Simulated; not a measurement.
# Varying the input for ZrCu

All trials start from this input:

```yaml
crystal:
  lattice:
    - [3.25266425, 0.0, 0.0]
    - [0.0, 3.25266425, 0.0]
    - [0.0, 0.0, 3.25266425]
  atoms:
    - { symbol: Zr, position: [0.5, 0.5, 0.5] }
    - { symbol: Cu, position: [0.0, 0.0, 0.0] }
basis:
  ecutwfc: 420
kpoints:
  mp_grid: { grid: [8, 8, 8] }
hamiltonian:
  xc: pbe
scf:
  occupations: { method: gaussian, width: 0.1 }
output:
  forces: true
  stress: true
  eigenvalues: true
```

Command:

```bash
dft run input.yaml --threads 1 --pin off --max-ram 1331MiB --backend cpu --events-out ev --progress --plain --runs-dir out
```

The run converges in 6 SCF iterations on 35 irreducible k-points: pressure 2.10 GPa, no gap.

These settings were drawn at random to show what each does; none of the numbers is a converged property of the crystal. Each trial's input is given as a difference from the reference's; energies are extrapolated to zero smearing where there is one, and pressure is positive in compression.

Trial 1:

```diff
 hamiltonian:
+  hubbard: { sites: [{ species: Zr, l: d, u: 8.6, j: 0.32 }] }
```

The run converges in 24 SCF iterations on 35 irreducible k-points: pressure 23.20 GPa, no gap. It warns that the count of filled bands differs between k-points; that the state may be a saddle point, with a lower one beside it. Under a U the state reached may not be the lowest.

Trial 2:

```diff
 basis:
-  ecutwfc: 420
+  ecutwfc: 270
 scf:
-  occupations: { method: gaussian, width: 0.1 }
+  occupations: { method: fermi_dirac, width: "100 K" }
```

The run converges in 7 SCF iterations on 35 irreducible k-points: energy 571 meV per atom above the reference, pressure 1.92 GPa, no gap. It warns that the cutoff lies under the recommended one, 420 eV for these potentials.

Trial 3:

```diff
 kpoints:
+  band_path: { path: [VBM, CBM], npoints: 5 }
 scf:
+  convergence: { dr2_threshold: "1e-9 eV" }
```

The run converges in 6 SCF iterations on 35 irreducible k-points: the reference's energy to 0.01 meV per atom, pressure 2.10 GPa, no gap. It warns that the SCF threshold is loose for the stress.

Trial 4:

```diff
 crystal:
+  symmetry: { detect: true }
 basis:
-  ecutwfc: 420
+  ecutwfc: "17 Ry"
 kpoints:
-  mp_grid: { grid: [8, 8, 8] }
+  mp_grid: { grid: [4, 4, 4], shift: [0, 0, 0.5] }
 hamiltonian:
+  hubbard: { sites: [{ species: Zr, l: d, u_eff: 0.9 }] }
 scf:
+  mixing: { algorithm: msr1, preconditioner: local_kerker }
+  initial_density: { chi_scale: 0, normalization: atom }
+  max_iter: 89
 output:
+  dos: { projected: true }
```

The run converges in 11 SCF iterations on 12 irreducible k-points: pressure 6.86 GPa (unreliable at so low a cutoff), no gap. It warns that the cutoff lies under the recommended one, 420 eV for these potentials; that the count of filled bands differs between k-points; that the mesh lowers the symmetry.

Trial 5:

```diff
-basis:
-  ecutwfc: 420
+basis: {}
 hamiltonian:
+  hubbard: { sites: [{ species: Zr, l: d, u_eff: 2.1 }] }
 scf:
-  occupations: { method: gaussian, width: 0.1 }
+  occupations: { method: tetrahedron }
+  max_iter: 100
```

The run converges in 11 SCF iterations on 35 irreducible k-points: pressure 4.14 GPa, no gap. It warns that the printed bands weren't solved further after the SCF; that the count of filled bands differs between k-points; that forces and stress under tetrahedra may miss the energy's slope.

Trial 6:

```diff
 kpoints:
-  mp_grid: { grid: [8, 8, 8] }
+  mp_grid: { grid: [8, 2, 1], shift: [0, 0, 0.5] }
 hamiltonian:
-  xc: pbe
+  xc: lda
+  dispersion: d4
 scf:
+  self_checks: high
 output:
+  optics: { e_range: [0, 10], sigma: 0.2 }
```

The run converges in 10 SCF iterations on 10 irreducible k-points: pressure -19.68 GPa, no gap. It warns that the dispersion damping is borrowed from another functional; that optics were asked on partly filled bands; that the mesh lowers the symmetry.

Trial 7:

```diff
 basis:
-  ecutwfc: 420
+  ecutwfc: "15 Ha"
```

The run converges in 6 SCF iterations on 35 irreducible k-points: energy 0.19 meV per atom above the reference, pressure 2.11 GPa, no gap. It warns that the cutoff lies under the recommended one, 420 eV for these potentials.

Trial 8:

```diff
 crystal:
   atoms:
-    - { symbol: Zr, position: [0.5, 0.5, 0.5] }
-    - { symbol: Cu, position: [0.0, 0.0, 0.0] }
+    - { symbol: Zr, position: [0.5, 0.5, 0.5], spin: 5.0 }
+    - { symbol: Cu, position: [0.0, 0.0, 0.0], spin: 5.0 }
 scf:
+  lower_state_search: "off"
+  convergence: { dr2_threshold: "1e-13 eV" }
 output:
+  populations: true
+magnetization:
+  spin_polarized: true
+  magnetic_field: [0, 0, 10]
```

The program refuses the input:

```text
Error: inconsistent input (magnetization.magnetic_field, magnetization.spin_polarized): is a list, and a spin_polarized run has one axis for its moments and the field — type the one component along it in T, or set noncollinear: true in place of spin_polarized: true
```

Next try, with these keys changed back:

```diff
 crystal:
   atoms:
-    - { symbol: Zr, position: [0.5, 0.5, 0.5], spin: 5.0 }
-    - { symbol: Cu, position: [0.0, 0.0, 0.0], spin: 5.0 }
+    - { symbol: Zr, position: [0.5, 0.5, 0.5] }
+    - { symbol: Cu, position: [0.0, 0.0, 0.0] }
 scf:
-  lower_state_search: "off"
 output:
-  populations: true
-magnetization:
-  spin_polarized: true
-  magnetic_field: [0, 0, 10]
```

The run converges in 9 SCF iterations on 35 irreducible k-points: the reference's energy to 0.01 meV per atom, pressure 2.10 GPa, no gap.

Wall times with 2 atoms in the input, where recorded: PBE single point (5 runs), 2.3 to 8.8 s each; PBE+U single point (3 runs), 3.8 to 20 s each; LDA+D4 single point, 28 s. They ran on one thread (processor not recorded). The times give a sense of scale, and aren't a controlled comparison. The program was a development build.
